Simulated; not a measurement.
A run of the program is set up as follows.

File input.yaml:

```yaml
crystal:
  lattice:
    - [0.0, 2.995, 2.995]
    - [2.995, 0.0, 2.995]
    - [2.995, 2.995, 0.0]
  atoms:
    - { symbol: Bi, position: [0.0, 0.0, 0.0] }
    - { symbol: Se, position: [0.5, 0.5, 0.5] }
kpoints:
  mp_grid: { grid: [8, 8, 8] }
  band_path:
    path:
      - [0.0, 0.0, 0.0]
      - [0.5, 0.0, 0.5]
      - [0.5, 0.25, 0.75]
      - [0.375, 0.375, 0.75]
      - [0.0, 0.0, 0.0]
      - [0.5, 0.5, 0.5]
      - [0.625, 0.25, 0.625]
      - [0.5, 0.25, 0.75]
    npoints: 6
scf:
  occupations: { method: fermi_dirac, width: 0.05 }
hamiltonian:
  xc: pbesol
  pseudopotentials: { kind: all_electron, lapw: { basis_error: 0.001 } }
output:
  forces: true
  stress: true
  eigenvalues: true
```

Potentials or basis: all-electron LAPW, scalar-relativistic.

Launch:

```bash
$ dft run input.yaml --threads 1 --pin off --max-ram 3072MiB --backend cpu --events-out ev --progress --plain --runs-dir out
```

(1) Predict the pressure.

(2) Estimate the band gap along the path.

## Answers

(1) 2.6 GPa.

(2) none (metal or under the smearing width).

Caveat: spin-orbit coupling is left out, which moves the levels of the heavy elements.

Time and hardware: the PBEsol band structure behind this (2 atoms in its input) took 8.3 s of wall time on one thread of Intel Xeon Platinum 8488C (Sapphire Rapids), with a peak memory of 0.33 GiB. The host was shared, and the program was a development build.
